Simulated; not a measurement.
GdGa₂ (P6/mmm); volume scaled by 0.88.

```yaml
crystal:
  lattice:
    - [4.04683, 0.00000, 0.00000]
    - [-2.02342, 3.50466, 0.00000]
    - [0.00000, 0.00000, 3.96442]
  atoms:
    - { symbol: Gd, position: [0.00000, 0.00000, 0.00000] }
    - { symbol: Ga, position: [0.33333, 0.66667, 0.50000] }
    - { symbol: Ga, position: [0.66667, 0.33333, 0.50000] }
```

The reference geometry is a structure as deposited in COD; nothing is relaxed.

Settings: PBE, 7×7×6 k mesh, Fermi–Dirac smearing of 0.03 eV. PAW means the program on its default frozen-core files. Site moments are integrated in spheres about the atoms. Start moments (μB): Gd1 7.

The self-consistent cycle went as follows.

```csv
iteration,Harris–Foulkes energy less the last (meV),density residual (eV),M (μB),∫|m| (μB)
1,-226.772,1.6e+00,7.0552,7.0892
2,98.117,6.0e-01,7.0682,7.1112
3,87.351,1.4e-01,7.1194,7.1799
4,-1.108,2.7e-02,7.1783,7.2562
5,-0.253,1.2e-03,7.1898,7.2739
6,-0.108,8.1e-05,7.1911,7.2784
7,0.005,6.2e-05,7.1901,7.2774
8,0.000,6.2e-06,7.1895,7.2766
9,0.000,4.3e-07,7.1896,7.2767
10,0.000,4.2e-08,7.1896,7.2767
```

Site moments (μB): Gd1 7.04, Ga2 -0.01, Ga3 -0.01. Cell moment 7.19 μB.

Without U a semilocal functional puts the f levels too near the Fermi level, which can change moments and the order of magnetic states; site and cell moments are spin moments. Spin–orbit coupling is left out although heavy atoms are present. With open f shells a run can end in a state that isn't the lowest. The magnetic state is the one that this cell and start allow. It needn't be the compound's measured order, which may need a larger cell or be absent.

Cost: the run behind this (3 atoms in its input) took 5.5 s on 2 threads of Arm Neoverse V1, with a peak memory of 0.44 GiB. Command: `dft run input.yaml --threads 2 --pin off --max-ram 6144MiB --backend cpu --events-out ev --progress --plain --runs-dir out`. The host was shared, so the time is rough. The program was a development build.
